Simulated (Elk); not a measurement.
**V: a sweep of one setting**

```
V
1.0
     2.60429    0.00000    0.00000
    -1.30215    2.25538    0.00000
     0.00000    0.00000    4.72334
V
2
Direct
  0.66667 0.33333 0.75000
  0.33333 0.66667 0.25000
```

Atoms are numbered in the order listed.

Structure from Materials Project entry mp-2647074 (possibly hypothetical), not relaxed further.

Sphere radii of the base run: V 2.26 bohr.

All numbers below come from DFT, PBE, all-electron APW+lo, Dirac cores, scalar-relativistic bands (Elk 11.2.3 with local patches).

The runs use a Γ-centred 14×14×7 k mesh, Fermi–Dirac smearing of 0.0272 eV, R·Kmax = 8 on the mean sphere radius, lmax = 10, no spin polarisation; no run of a second program bears this one out, and levels, gaps and moments can depend on Elk's basis and start. One setting is then changed at a time.

The energy still moves near the base value, so the base itself isn't converged in absolute energy; differences converge sooner.

```csv
rgkmax,free energy less the base's (meV/atom),Vzz V1 (10²¹ V/m²),V1 1s below the Fermi level (eV),charge in the sphere of V1 (e),loops,basis size at Γ
8.0 (base),0.0,-0.76,5357.45,21.355,16,173
4,5407,-0.44,5357.78,21.169,14,59
10,-29.5,-0.76,5357.44,21.357,17,301
6.5,270,-0.76,5357.49,21.337,15,105
7.5,35.6,-0.75,5357.45,21.352,15,171
```

Cost: 5 timed runs behind this (inputs of 2 atoms) needed 28 s to 1.7 min of wall time each (median 36 s), on one thread of Arm Neoverse N1 (where recorded). Some hosts were shared with other jobs.
